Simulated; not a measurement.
NaInGe2O6: do the settings matter for the field gradients?

Cell: a measured structure from the Crystallography Open Database (COD).

```cif
data_NaInGe2O6
_symmetry_space_group_name_H-M 'C2/c'
_symmetry_Int_Tables_number 15
_cell_length_a 10.2215
_cell_length_b 9.1814
_cell_length_c 5.5931
_cell_angle_alpha 90.000
_cell_angle_beta 107.133
_cell_angle_gamma 90.000
loop_
_atom_site_label
_atom_site_type_symbol
_atom_site_symmetry_multiplicity
_atom_site_Wyckoff_symbol
_atom_site_fract_x
_atom_site_fract_y
_atom_site_fract_z
Na Na 4 e 0.5000 0.8041 0.7500
In In 4 e 0.5000 0.3995 0.7500
Ge Ge 8 f 0.2911 0.0908 0.7443
O9 O 8 f 0.3567 0.2612 0.8295
O13 O 8 f 0.1122 0.0816 0.6420
O17 O 8 f 0.3591 0.0184 0.5138
```

One atom of each set is listed; the run and its k-mesh use a cell of 20 atoms with edges of 6.87, 6.87, 5.59 Å.

Reference run. Method: Kohn–Sham DFT, PBE, plane waves and PAW, scalar-relativistic, 420 eV cutoff, Γ-centred 4×4×4 k-points, Fermi–Dirac smearing 0.02 eV.

(1) The input is changed as follows: `scf.occupations.method`: fermi_dirac → gaussian; `scf.occupations.width`: 0.02 → 0.2. What happens to V_zz (10²¹ V/m²) and η?

## Answers

(1) 

```csv
site,V_zz reference,η reference,V_zz changed,η changed
Na,1.09,0.37,1.09,0.37
In,-2.44,0.39,-2.44,0.39
Ge,-7.32,0.13,-7.32,0.13
O9,11.02,0.27,11.02,0.27
O13,8.81,0.74,8.81,0.74
O17,11.79,0.43,11.79,0.43
```

All printed values agree. The gap of 2.7 eV is far wider than the smearing, so the levels stay full or empty whatever the smearing's form; with a small gap this would fail. SCF iterations: 7 and 7.

On the reference run: The calculated pressure of 8 GPa (PBE) comes partly from the unrelaxed atoms: it is 4.1 GPa once they are relaxed in the same cell. The largest force is 0.6 eV/Å, so the atoms aren't at the calculated equilibrium and relaxing them would move these values. Without spin–orbit coupling (the program notes it for In) the gradients can shift by some per cent, and by up to a factor of two, as the program warns.

Timing: 3 timed runs behind this (inputs of 20 atoms) took 60 s to 6.1 min of wall time each, on one thread of Arm Neoverse V2. Launch command: `dft run input.yaml --threads 1 --pin off --max-ram 3072MiB --backend cpu --events-out ev --progress --plain --runs-dir out`. The hosts were shared with other jobs. The program was a development build.
